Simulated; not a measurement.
# FeNiGe: which magnetic state is lowest?

Theory: DFT PBE, scalar-relativistic, plane waves, PAW.

```cif
data_structure
_symmetry_space_group_name_H-M 'P 1'
_symmetry_Int_Tables_number 1
_cell_length_a 4.0689
_cell_length_b 4.0689
_cell_length_c 5.0833
_cell_angle_alpha 90.000
_cell_angle_beta 90.000
_cell_angle_gamma 120.000
_cell_volume 72.88
loop_
_atom_site_label
_atom_site_type_symbol
_atom_site_fract_x
_atom_site_fract_y
_atom_site_fract_z
_atom_site_occupancy
Fe1 Fe 0.00000 0.00000 0.50000 1
Fe2 Fe 0.00000 0.00000 0.00000 1
Ni1 Ni 0.66667 0.33333 0.25000 1
Ni2 Ni 0.33333 0.66667 0.75000 1
Ge1 Ge 0.66667 0.33333 0.75000 1
Ge2 Ge 0.33333 0.66667 0.25000 1
```

* plane-wave cutoff: 420 eV
* Γ-centred k-mesh: 12×12×8
* occupation rule: Gaussian smearing, 0.1 eV
* list of starting moments (μB, in atom order): 4 4 0 0 0 0
* check for lower electronic states after the SCF: off

All runs keep this geometry, which isn't relaxed for the lowest state (largest force there 0.000 eV/Å, pressure 1.3 GPa) and needn't be a stable compound; relaxing each order would shift the differences by some 10 meV/atom, going by the pressures and a bulk modulus of about 150 GPa. Signs run over the atoms with starting moments. The large starts are 5 5 0 0 0 0 μB. The small starts are 0.5 0.5 0 0 0 0 μB. Site moments are spin moments in atom-centred spheres that scale with the neighbour distance. The states are those that the runs reached from these starts; a lower one can exist.

Q: Starts tried: no spin; ferromagnetic; large parallel starting moments; antiferromagnetic in the cell, signs +-; small parallel starting moments. Which state comes out lowest, and what are the moments?

A: The lowest state is ferromagnetic, reached from the start “ferromagnetic” and the start “large parallel starting moments” and the start “small parallel starting moments”, with site moments (μB) Fe +2.33 (×2), Ni +0.13 (×2).

```csv
start,ends,energy above lowest (meV/atom),site moments (μB),gap on mesh (eV),P (GPa)
no spin,non-magnetic,102,none over 0.05,metal,-6.5
ferromagnetic,ferromagnetic,0.00,"Fe +2.33 (×2), Ni +0.13 (×2)",metal,1.3
large parallel starting moments,ferromagnetic,0.00,"Fe +2.33 (×2), Ni +0.13 (×2)",metal,1.3
"antiferromagnetic in the cell, signs +-",antiferromagnetic,61.4,"Fe +2.02, Fe -2.02",metal,0.3
small parallel starting moments,ferromagnetic,0.00,"Fe +2.33 (×2), Ni +0.13 (×2)",metal,1.3
```

Run times: 5 timed runs behind this (PBE single point; inputs of 6 atoms) needed 23 s to 2.1 min of wall time each (median 1.7 min), on 2 threads (processor not recorded). Launch command: `dft run input.yaml --threads 2 --pin off --max-ram 4096MiB --backend cpu --events-out ev --progress --plain --runs-dir out`. The program was a development build.
